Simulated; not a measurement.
# A failed SCF run of Ni

We look at Ni: a measured crystal structure (space group Fm-3m), with 1 atom per cell. The computed pressure is over 10 GPa in size, so the cell is far from the computed equilibrium volume. Source: COD entry 2102248; the sample's temperature and pressure aren't taken into account, and it need not be the stable phase.

Level of theory: DFT, r2SCAN, PAW, plane waves, scalar-relativistic.

```yaml
crystal:
  lattice:
    - [0.0, 1.77935, 1.77935]
    - [1.77935, 0.0, 1.77935]
    - [1.77935, 1.77935, 0.0]
  atoms:
    - { symbol: Ni, position: [0.0, 0.0, 0.0] }
hamiltonian:
  xc: r2scan
  pseudopotentials: { kind: paw }
basis:
  ecutwfc: 500
kpoints:
  mp_grid: { grid: [14, 14, 14] }
scf:
  occupations: { method: gaussian, width: 0.1 }
  lower_state_search: "off"
  algorithm: density_mixing
  max_iter: 60
  mixing: { algorithm: anderson, ndim: 1, beta: 1.0, preconditioner: kerker }
output:
  forces: true
  stress: true
```

The starting density is a sum of atomic densities corrected by a trained network, so it is already close to self-consistency.

Spin is off, though the compound may be magnetic.

The run was started with:
```sh
dft run input.yaml --threads 2 --pin off --max-ram 5120MiB --backend cpu --events-out ev --progress --plain --runs-dir out
```

Wall time and machine: 7.4 s on 2 threads of Intel(R) Xeon(R) 6975P-C (Granite Rapids), on a shared host, peak memory 0.31 GiB.

```
SCF iter   1: F=-5845.121025 eV  HF=-5845.081306 eV  |F-HF|=3.97e-2  |Δ(HF+E_count)|=         —  Δρ=1.92e-2  dr2=2.17e-2  dr2_τ=2.76e-2  ethr=1.77e-3  ⟨swp⟩=5.4  Hψ=7497  notcnv=0
SCF iter   2: F=-5845.119693 eV  HF=-5845.131556 eV  |F-HF|=1.19e-2  |Δ(HF+E_count)|=   5.02e-2  Δρ=1.31e-2  dr2=7.12e-3  dr2_τ=3.86e-4  ethr=1.20e-4  ⟨swp⟩=2.5  Hψ=4028  notcnv=0
SCF iter   3: F=-5845.072570 eV  HF=-5845.144705 eV  |F-HF|=7.21e-2  |Δ(HF+E_count)|=   1.31e-2  Δρ=3.20e-2  dr2=5.91e-2  dr2_τ=4.08e-4  ethr=3.95e-5  ⟨swp⟩=2.9  Hψ=3454  notcnv=0
SCF iter   4: F=-5844.853550 eV  HF=-5845.205208 eV  |F-HF|=3.52e-1  |Δ(HF+E_count)|=   6.05e-2  Δρ=7.35e-2  dr2=3.04e-1  dr2_τ=2.22e-3  ethr=3.95e-5  ⟨swp⟩=3.3  Hψ=4382  notcnv=0
SCF iter   5: F=-5843.717890 eV  HF=-5845.497496 eV  |F-HF|=1.78e0  |Δ(HF+E_count)|=   2.92e-1  Δρ=1.64e-1  dr2=1.52e0  dr2_τ=1.08e-2  ethr=3.95e-5  ⟨swp⟩=3.9  Hψ=5449  notcnv=0
SCF iter   6: F=-5838.759295 eV  HF=-5846.974528 eV  |F-HF|=8.22e0  |Δ(HF+E_count)|=    1.48e0  Δρ=3.54e-1  dr2=7.03e0  dr2_τ=5.59e-2  ethr=3.95e-5  ⟨swp⟩=4.5  Hψ=6078  notcnv=0
SCF iter   7: F=-5814.219274 eV  HF=-5853.623426 eV  |F-HF|=3.94e1  |Δ(HF+E_count)|=    6.65e0  Δρ=7.64e-1  dr2=3.22e1  dr2_τ=2.40e-1  ethr=3.95e-5  ⟨swp⟩=4.6  Hψ=6716  notcnv=0
[... 46 iterations left out ...]
SCF iter  54: F=-5408.319476 eV  HF=-6164.412127 eV  |F-HF|=7.56e2  |Δ(HF+E_count)|=    3.96e1  Δρ=3.13e0  dr2=4.73e2  dr2_τ=8.98e0  ethr=3.95e-5  ⟨swp⟩=9.5  Hψ=13173  notcnv=0  defer=1
SCF iter  55: F=-5424.905273 eV  HF=-6204.046430 eV  |F-HF|=7.79e2  |Δ(HF+E_count)|=    3.96e1  Δρ=3.13e0  dr2=4.73e2  dr2_τ=1.11e1  ethr=3.95e-5  ⟨swp⟩=8.1  Hψ=9621  notcnv=0  defer=8
SCF iter  56: F=-5408.315283 eV  HF=-6164.412125 eV  |F-HF|=7.56e2  |Δ(HF+E_count)|=    3.96e1  Δρ=3.13e0  dr2=4.73e2  dr2_τ=8.98e0  ethr=3.95e-5  ⟨swp⟩=9.5  Hψ=13169  notcnv=0
SCF iter  57: F=-5424.903607 eV  HF=-6204.049152 eV  |F-HF|=7.79e2  |Δ(HF+E_count)|=    3.96e1  Δρ=3.13e0  dr2=4.73e2  dr2_τ=1.11e1  ethr=3.95e-5  ⟨swp⟩=8.0  Hψ=9575  notcnv=0  defer=8
SCF iter  58: F=-5408.318543 eV  HF=-6164.412915 eV  |F-HF|=7.56e2  |Δ(HF+E_count)|=    3.96e1  Δρ=3.13e0  dr2=4.73e2  dr2_τ=8.98e0  ethr=3.95e-5  ⟨swp⟩=3.0  Hψ=15250  notcnv=0
SCF iter  59: F=-5424.901566 eV  HF=-6204.049096 eV  |F-HF|=7.79e2  |Δ(HF+E_count)|=    3.96e1  Δρ=3.13e0  dr2=4.73e2  dr2_τ=1.11e1  ethr=3.95e-5  ⟨swp⟩=6.6  Hψ=20261  notcnv=0
SCF iter  60: F=-5408.310760 eV  HF=-6164.416040 eV  |F-HF|=7.56e2  |Δ(HF+E_count)|=    3.96e1  Δρ=3.13e0  dr2=4.73e2  dr2_τ=8.98e0  ethr=3.95e-5  ⟨swp⟩=3.3  Hψ=18444  notcnv=0
did not converge after 60 iterations: dr2 = 4.73e2 (threshold 1.00e-7), under the density mixer `anderson` [...]
```

Problem. Diagnose the failure and say what to change.

Solution. The run falls into a cycle of 2 steps and the residual stays around 5e+02 eV: the energy estimate swings by 40 eV, as each step overshoots and the next one undoes it. The setting at fault is “linear mixing, β 1.0, Kerker”: with the default settings (MSR1 mixing, preconditioner none) the same cell converges in 8 iterations, with no gap on the k-mesh. Simple mixing is stable only while β stays under 2 divided by the largest eigenvalue of the (preconditioned) dielectric matrix; here it overshoots. Changes that cure it: mixing history raised to 8 (9 iterations); β lowered to 0.25 (26 iterations); a switch to direct minimisation allowed after 20 iterations, with a limit of 60 (28 iterations). No help: preconditioner removed (cycles, last residual 2e+03 eV).
